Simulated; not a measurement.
HfPd:

```
Hf Pd
1.0
     3.30558    0.00000    0.00000
     0.00000    3.30558    0.00000
     0.00000    0.00000    3.30558
Hf Pd
1 1
Direct
  0.00000 0.00000 0.00000
  0.50000 0.50000 0.50000
```

The cell comes from a database or a generator and needn't be the stable form of this composition.

| Quantity | Value |
| --- | --- |
| Program | unnamed code |
| Task | relaxation of cell and atoms |
| Functional | HSEsol |
| Potentials or basis | built-in PAW |
| Cutoff | 420 eV (not typed: the program's choice for these potentials) |
| k mesh | 4 × 4 × 4 |
| Occupations | fermi-dirac, width 0.05 eV |
| Spin | no spin polarisation |

At the start: volume 18.06 Å³/atom.

Problem. How do energy, volume and symmetry change on relaxing?

Solution. It ends after 4 steps and the volume is 17.61 Å³/atom (-2.5 %); space group Pm-3m (No. 221, to 0.05 Å).

The path:
```csv
step,energy change (eV),largest force (eV/Å),volume (Å³)
1,0.0000,0.0000,36.12
2,-0.0115,0.0000,35.33
3,-0.0117,0.0000,35.23
4,-0.0107,0.0000,35.23
```

Final structure:
```yaml
crystal:
  lattice:
    - [3.27814, 0.00000, 0.00000]
    - [0.00000, 3.27814, 0.00000]
    - [0.00000, 0.00000, 3.27814]
  atoms:
    - { symbol: Hf, position: [0.00000, 0.00000, 0.00000] }
    - { symbol: Pd, position: [0.50000, 0.50000, 0.50000] }
```

Caveat: the k mesh is coarse (spacing up to 0.48 Å⁻¹), so the values aren't converged, least of all with exact exchange; the plane-wave basis is chosen anew once the cell has moved, so the energies of steps on either side of that aren't comparable; the PAW data sets come from PBE, with cores solved anew for the run's functional, which leaves a small shift of forces and pressure.

Cost: the HSEsol cell relaxation behind this (2 atoms in its input) took 31 s on one NVIDIA H100 GPU, with 2 threads of AMD EPYC 7R13 (Zen 3). The host was shared, and the program was a development build.
